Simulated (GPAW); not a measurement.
The system is Li3BrO.

```xyz
5
Lattice="4.0560 0.0000 0.0000 0.0000 4.0560 0.0000 0.0000 0.0000 4.0560" Properties=species:S:1:pos:R:3 pbc="T T T"
Br    2.0280    2.0280    2.0280
O     0.0000    0.0000    0.0000
Li    0.0000    0.0000    2.0280
Li    0.0000    2.0280    0.0000
Li    2.0280    0.0000    0.0000
```

- Program: GPAW 26.7.0
- Task: single point
- Functional: PBE
- Potentials or basis: GPAW PAW data sets (gpaw-data 1.2.1)
- Cutoff: 800 eV
- Basis: pw
- k mesh: 7 × 7 × 7
- Occupations: fermi-dirac, width 0.05 eV
- Spin: no spin polarisation

On this cell: pressure -1.5 GPa; largest force zero by symmetry; band gap on the k mesh 4.11 eV, indirect (least direct gap 4.48 eV).

The same run follows on a disturbed copy (atoms moved at random, drawn with an rms of 0.05 Å):

```
Br O Li
1.0
     4.05600    0.00000    0.00000
     0.00000    4.05600    0.00000
     0.00000    0.00000    4.05600
Br O Li
1 1 3
Cartesian
  2.0576 2.0274 1.9956
  0.0198 -0.0493 -0.0482
  -0.0524 0.0223 2.0458
  0.0149 2.0059 -0.0084
  2.0490 -0.0094 -0.0024
```

**Question.** What does the disturbed cell give?

**Answer.** The energy moves by +3.6 meV/atom; pressure -1.4 GPa; largest force 0.340 eV/Å; band gap on the k mesh 4.11 eV, indirect (least direct gap 4.47 eV).

Forces in eV/Å, atoms in the order of the input:
```
Br  -0.023 -0.093 -0.021
O   -0.053  0.245  0.229
Li   0.123 -0.102 -0.164
Li   0.025  0.006 -0.017
Li  -0.071 -0.057 -0.026
```

Stress tensor (GPa, compression positive):
```
-1.53  0.03  0.01
 0.03 -1.52 -0.02
 0.01 -0.02 -1.29
```

Caveats: an odd mesh through Γ misses points on the zone boundary, where band edges often lie.

Timing: of two timed runs behind this (PBE single point; inputs of 5 atoms), the shorter took 31 s of wall time and the longer 3.6 min, on one thread of Intel Xeon Platinum 8259CL (Skylake/Cascade Lake). The hosts were shared with other jobs.
